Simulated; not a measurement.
Input of a run:

input.yaml

```yaml
crystal:
  lattice:
    - [3.864, 0.0, 0.0]
    - [0.0, 3.864, 0.0]
    - [0.0, 0.0, 3.864]
  atoms:
    - { symbol: Pt, position: [0.5, 0.5, 0.0] }
    - { symbol: Pt, position: [0.5, 0.0, 0.5] }
    - { symbol: Pt, position: [0.0, 0.5, 0.5] }
    - { symbol: Fe, position: [0.0, 0.0, 0.0], spin: 3.0 }
hamiltonian:
  xc: revpbe
  pseudopotentials: { kind: paw }
magnetization:
  spin_polarized: true
kpoints:
  mp_grid: { grid: [7, 7, 7] }
scf:
  occupations: { method: fermi_dirac, width: 0.05 }
output:
  forces: true
  stress: true
relax:
  f_tol: 0.01
  max_steps: 40
  cell: { stress_tol: 0.05 }
```

Potentials or basis: built-in PAW.

Run with:

```console
$ dft run input.yaml --threads 2 --pin off --max-ram 5632MiB --backend cpu --events-out ev --progress --plain --runs-dir out
```

Question: Predict the site moments.

Answer: Pt +0.41; Fe +3.37 μB.

Question: Estimate the net moment.

Answer: 4.53 μB per cell.

Question: What does it give for the relaxed cell?

Answer: a = 3.933 Å, b = 3.933 Å, c = 3.933 Å, α = 90.00°, β = 90.00°, γ = 90.00°.

Final structure:
```
Pt Fe
1.0
     3.93285    0.00000    0.00000
     0.00000    3.93285    0.00000
     0.00000    0.00000    3.93285
Pt Fe
3 1
Direct
  0.50000 0.50000 0.00000
  0.50000 0.00000 0.50000
  0.00000 0.50000 0.50000
  0.00000 0.00000 0.00000
```

 Spin-orbit coupling is left out, which matters for the levels of Pt.

Timing: the revPBE cell relaxation behind this (4 atoms in its input) took 21 s on 2 threads of Intel Xeon Platinum 8488C (Sapphire Rapids), with a peak memory of 0.47 GiB. The host was shared, and the program was a development build.
